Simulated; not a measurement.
Crystal: CuCl2.

```
Cu Cl
1.0
    -2.25486    2.25486    6.85990
     2.25486   -2.25486    6.85990
     2.25486    2.25486   -6.85990
Cu Cl
1 2
Direct
  0.00000 0.00000 0.00000
  0.00000 0.50000 0.50000
  0.50000 0.00000 0.50000
```

Measurements of this composition are mostly on another form, of space group No. 12.

```yaml
Program: an electronic-structure code
Task: relaxation of cell and atoms
Functional: PBEsol
Potentials_or_basis: built-in PAW
Cutoff: "420 eV (not typed: the program's choice for these potentials)"
k_mesh: 8 × 8 × 8
Occupations: fermi-dirac, width 0.05 eV
Spin: no spin polarisation
```

At the start: volume 46.50 Å³/atom.

Q: Where does the relaxation end?

A: It ends after 6 steps and the volume is 45.22 Å³/atom (-2.8 %); space group I4/mmm (No. 139, to 0.05 Å).

The path:
| step | energy change (eV) | largest force (eV/Å) | volume (Å³) |
| --- | --- | --- | --- |
| 1 | 0.0000 | 0.0000 | 139.51 |
| 2 | -0.0119 | 0.0000 | 137.69 |
| 3 | -0.0163 | 0.0000 | 135.58 |
| 4 | -0.0163 | 0.0000 | 135.71 |
| 5 | -0.0164 | 0.0000 | 135.67 |
| 6 | -0.0160 | 0.0000 | 135.67 |

Final structure:
```
Cu Cl
1.0
    -2.22515    2.22515    6.85018
     2.22515   -2.22515    6.85018
     2.22515    2.22515   -6.85018
Cu Cl
1 2
Direct
  0.00000 0.00000 0.00000
  0.00000 0.50000 0.50000
  0.50000 0.00000 0.50000
```

Caveat: the plane-wave basis is chosen anew once the cell has moved, so the energies of steps on either side of that aren't comparable; an odd number of electrons without spin polarisation forces a metal; a magnetic or distorted state may lie lower; the run has no spin polarisation; the PAW data sets come from PBE, with cores solved anew for the run's functional, which leaves a small shift of forces and pressure.

The PBEsol cell relaxation behind this (3 atoms in its input) needed 82 s of wall time on 2 threads of Intel Xeon at 2.5 GHz (Skylake/Cascade Lake), with a peak memory of 0.6 GiB. The command was `dft run input.yaml --threads 2 --pin off --max-ram 5632MiB --backend cpu --events-out ev --progress --plain --runs-dir out`. The host was shared, so the time is rough. The program was a development build.
